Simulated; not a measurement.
Input and command of a calculation (plane waves; scalar-relativistic PAW potentials unless the input names others):

```yaml
crystal:
  lattice:
    - [-2.6126698924, 4.4274205159, 2.7254188063]
    - [2.6126698924, -4.4274205159, 2.7254188063]
    - [2.6126698924, 4.4274205159, -2.7254188063]
  atoms:
    - { symbol: Si, position: [0.75, 0.75, 0.0] }
    - { symbol: Si, position: [0.25, 0.25, 0.0] }
    - { symbol: S, position: [0.8742140659, 0.770284706, 0.644498772] }
    - { symbol: S, position: [0.1257859341, 0.229715294, 0.355501228] }
    - { symbol: S, position: [0.6257859341, 0.270284706, 0.8960706401] }
    - { symbol: S, position: [0.3742140659, 0.729715294, 0.1039293599] }
basis:
  ecutwfc: 420
kpoints:
  mp_grid: { grid: [6, 6, 6] }
hamiltonian:
  xc: pbe
scf:
  occupations: { method: fermi_dirac, width: 0.3 }
  n_extra_bands: 0
  max_iter: 80
output:
  forces: true
  eigenvalues: true
  stress: true
```

```bash
dft run input.yaml --threads 1 --pin off --max-ram 2560MiB --backend cpu --events-out ev --progress --plain --runs-dir out
```

What is wrong with this input?

The program refuses it, because of too few bands (scf.n_extra_bands: not typed → 0). Also changed, but not at fault: scf.occupations: {"method": "gaussian", "width": 0.02} → {"method": "fermi_dirac", "width": 0.3}. With the sound run's settings it is accepted.

Abridged log:
```
Error: inconsistent input (scf.n_extra_bands, scf.occupations.method): n_bands = 16 leaves no empty band above the 16 bands per channel that the deck's 32 electrons occupy, and the occupations search for the Fermi level (a smearing at a finite width, or tetrahedra): a level found among occupied bands alone can fill a metal as an insulator; raise scf.n_extra_bands until at least 17 bands are solved (omitted, it auto-derives to 24) (see scf.n_extra_bands in the input reference)
```